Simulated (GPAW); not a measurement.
The system is VS.

```xyz
4
Lattice="3.3400 0.0000 0.0000 -1.6700 2.8925 0.0000 0.0000 0.0000 5.7850" Properties=species:S:1:pos:R:3 pbc="T T T"
V     0.0000    0.0000    2.8925
V     0.0000    0.0000    0.0000
S     1.6700    0.9642    4.3388
S     0.0000    1.9283    1.4463
```

Base run:

```yaml
Program: GPAW 26.7.0
Functional: PBEsol
Potentials_or_basis: PAW data sets generated in the run's folder for this functional
Cutoff: 600 eV
Basis: pw
k_mesh: 9 × 9 × 5
Occupations: gaussian, width 0.05 eV
Spin: collinear spin, ferromagnetic start
Starting_moments: "[2.0, 2.0, 0.0, 0.0] μB"
```

Its results: band gap on the k mesh none (metal or under the smearing width); pressure -9.0 GPa; net moment 0.00 μB per cell.

Question: The run is repeated on the same cell with these changes: functional from PBEsol to PBE; potentials or basis from PAW data sets generated in the run's folder for this functional to GPAW PAW data sets (gpaw-data 1.2.1). What comes out?

Answer: Band gap on the k mesh none (metal or under the smearing width); pressure -2.7 GPa; net moment 0.00 μB per cell.

Wall times with 4 atoms in the input: PBEsol single point, 3.6 min; PBE single point, 4.5 min. They ran on one thread of Arm Neoverse V2. The times give a sense of scale, and aren't a controlled comparison. The hosts were shared with other jobs.
